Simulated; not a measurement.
SCF settings study, Ni3S4

We look at Ni3S4: a measured crystal structure (space group Fd-3m), with 14 atoms per cell. Source: COD entry 9009863; the sample's temperature and pressure aren't taken into account, and it need not be the stable phase.

```
CELL_PARAMETERS angstrom
0.00000 4.72850 4.72850
4.72850 0.00000 4.72850
4.72850 4.72850 0.00000
ATOMIC_POSITIONS crystal
Ni 0.50000 0.50000 0.50000
Ni 0.75000 0.75000 0.75000
Ni 0.12500 0.12500 0.12500
Ni 0.62500 0.12500 0.12500
Ni 0.12500 0.12500 0.62500
Ni 0.12500 0.62500 0.12500
S 0.36500 0.36500 0.36500
S 0.34500 0.88500 0.88500
S 0.36500 0.36500 0.90500
S 0.88500 0.34500 0.88500
S 0.90500 0.36500 0.36500
S 0.88500 0.88500 0.88500
S 0.36500 0.90500 0.36500
S 0.88500 0.88500 0.34500
```

Atoms are numbered from 1 in the order listed.

Theory: DFT, PBE, PAW, plane waves, scalar-relativistic.

```json
{
  "Plane-wave cutoff": "420 eV",
  "k-point mesh": "3×3×3 (Γ-centred)",
  "Occupations": "Gaussian smearing, 0.02 eV",
  "Spin": "off"
}
```

The starting density is a sum of atomic densities corrected by a trained network, so it is already close to self-consistency.

Spin is off, though the compound may be magnetic.

Command:
```sh
dft run input.yaml --threads 2 --pin off --max-ram 5120MiB --backend cpu --events-out ev --progress --plain --runs-dir out
```

Machine: 2 threads of Arm Neoverse V1, with other jobs on the host.

Each row changes the named settings. The search for lower states is off throughout, and rows that name a mixer don't switch to direct minimisation unless they say so. “A, then B” is a new run with the settings A changed by B. Counts include iterations that the program adds to test a close or to solve more bands, and some failed runs stop two short of their limit.

```tsv
settings	iteration limit	outcome	wall time (s)	result against the default run
default SCF settings	default	converged in 7 iterations	4.3	reference
1 band beyond the filled ones	50	converged in 9 iterations	3.6	the same free energy
Broyden, β 2.0, history 8	50	input refused	0.57	invalid value for `scf.mixing.beta`: must be finite and in (0, 1]; got 2
Broyden, β 2.0, history 8, then β lowered to 0.5	50	converged in 11 iterations	3.5	the same free energy
linear mixing, β 0.5, no preconditioner	50	cut off at the time limit after 49 iterations	150	cycles
linear mixing, β 0.05, no preconditioner	50	not converged after 50 iterations	9.1	slow
linear mixing, β 0.05, no preconditioner, then iteration limit raised to 200	200	converged in 103 iterations	18	the same free energy
linear mixing, β 0.05, no preconditioner, then Kerker preconditioner added	50	not converged after 50 iterations	8.8	slow
linear mixing, β 0.05, no preconditioner, then mixing history raised to 8	50	converged in 11 iterations	3.5	the same free energy
linear mixing, β 1.0, Kerker	50	not converged after 50 iterations	86	cycles
linear mixing, β 1.0, Kerker, then mixing history raised to 8	50	converged in 13 iterations	4.2	the same free energy
linear mixing, β 1.0, Kerker, then a switch to direct minimisation allowed after 20 iterations, with a limit of 50	50	converged in 31 iterations	120	the same free energy
linear mixing, β 1.0, Kerker, then preconditioner removed	50	cut off at the time limit after 31 iterations	160	cycles
linear mixing, β 1.0, Kerker, then β lowered to 0.25	50	not converged after 50 iterations	21	cycles
cold smearing, width 0.5 eV	50	converged in 7 iterations	2.9	free energy shifted by -3.5 meV/atom, zero-width estimate shifted by -4.7 meV/atom, forces change by up to 0.098 eV/Å, pressure 0.2 GPa against 0.4
tetrahedron occupations	50	converged in 11 iterations	4	free energy shifted by -0.5 meV/atom, zero-width estimate shifted by -0.6 meV/atom, forces change by up to 0.001 eV/Å, pressure 0.3 GPa against 0.4
MSR1 mixing, preconditioner Resta	50	converged in 10 iterations	3.4	the same free energy
Fermi–Dirac width 0.001 eV, no switch to direct minimisation	50	converged in 7 iterations	2.8	free energy shifted by +0.3 meV/atom, zero-width estimate shifted by +0.1 meV/atom
k-point mesh 2x2x2	50	converged in 8 iterations	1.9	free energy shifted by -20.0 meV/atom, forces change by up to 0.038 eV/Å, pressure 0.1 GPa against 0.4
```

With the default settings (MSR1 mixing, preconditioner Resta) the run converges, with no gap on the k-mesh. At the default threshold and band count the same state takes 7 iterations at best (“default SCF settings”) and 103 at worst (“linear mixing, β 0.05, no preconditioner, then iteration limit raised to 200”). 7 of 19 runs gave no result.
